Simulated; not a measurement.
Crystal: TiAu.

```xyz
2
Lattice="2.9865 0.0000 0.0000 -1.4932 2.5864 0.0000 0.0000 0.0000 4.5540" Properties=species:S:1:pos:R:3 pbc="T T T"
Au    0.0000    1.7242    2.2770
Ti    0.0000    0.0000    0.0000
```

Measurements of this composition are mostly on another form, of space group No. 51.

Base run:

| Quantity | Value |
| --- | --- |
| Program | unnamed code |
| Functional | LDA |
| Potentials or basis | all-electron LAPW, scalar-relativistic |
| Cutoff | 237 eV |
| Density cutoff | 950 eV |
| Basis error allowed | 0.001 eV/atom |
| k mesh | 10 × 10 × 6 |
| Occupations | fermi-dirac, width 0.05 eV |
| Spin | no spin polarisation |

Its results: pressure -11.4 GPa.

The run is repeated on the same cell with these changes: occupations from fermi-dirac, width 0.05 eV to methfessel-paxton, width 0.2 eV; hubbard terms from none to Au d U = 6 eV, Ti d U = 8 eV. What comes out?

Pressure 8.7 GPa.

Caveats: U is the effective U less J, on atomic orbitals that reach past the spheres (some runs); U without spin polarisation on a metal has little footing (some runs); the U is typed as a test and isn't derived for this compound (some runs).

Not every run made on this cell is shown here.

Wall time of the runs with 2 atoms in the input: LDA band structure, 40 s; LDA+U band structure, 61 s. They ran on one thread of Arm Neoverse V2. The times give a sense of scale, and aren't a controlled comparison. The hosts were shared, so the times are rough. The program was a development build.
